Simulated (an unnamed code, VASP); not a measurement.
BP: VASP beside the unnamed code

```
B P
1.0
    -2.27497    0.00010   -2.27506
    -2.27487   -2.27516    0.00000
    -4.54583    2.27129    2.27081
B P
2 2
Cartesian
  -4.5482 -0.0016 -0.0019
  -4.5501 -2.2748 -2.2748
  -3.4116 -1.1383 -1.1383
  -3.4096 1.1349 1.1346
```

Change from the starting cell: cell x2, atoms moved at random (sigma 0.05 Å) and cell strained at random (1.5 %), then relaxed without symmetry.

Alike in both runs: functional PBE; k mesh 6 × 6 × 6; occupations gaussian, width 0.1 eV; no spin polarisation.

The unnamed code relaxed the structure, and its values are those at the end. VASP's run is a single point on that final structure, the one shown.

|  | VASP | unnamed code |
| --- | --- | --- |
| version | VASP 6.6.1 | unnamed code |
| potentials or method | VASP PAW PBE potentials, release 64 (B, P) | scalar-relativistic, plane waves, PAW |
| plane-wave cutoff (eV) | 520 | 420 |
| valence electrons in the cell | 16 | 16 |

The unnamed code gave:

| Property | Result |
| --- | --- |
| gap on the k mesh at the Fermi level (eV) | 1.34 |
| least direct gap on the mesh (eV) | 3.08 |
| pressure (GPa) | 0.1 |

Which values does VASP return?

gap on the k mesh at the Fermi level (eV): 1.33; least direct gap on the mesh (eV): 3.08; pressure (GPa): -0.1.

A k mesh can miss the band edges.

How long it took:

- unnamed code: 15 s of wall time on 1 thread of an AMD EPYC 9R45 (Zen 5), started by `dft run input.yaml --threads 1 --pin off --max-ram 2560MiB --backend cpu --events-out ev --progress --plain --runs-dir out`.

Each time is that of a single run on a shared host, so it is rough. The unnamed code's time covers its whole relaxation, of 5 steps. The unnamed code was a development build.
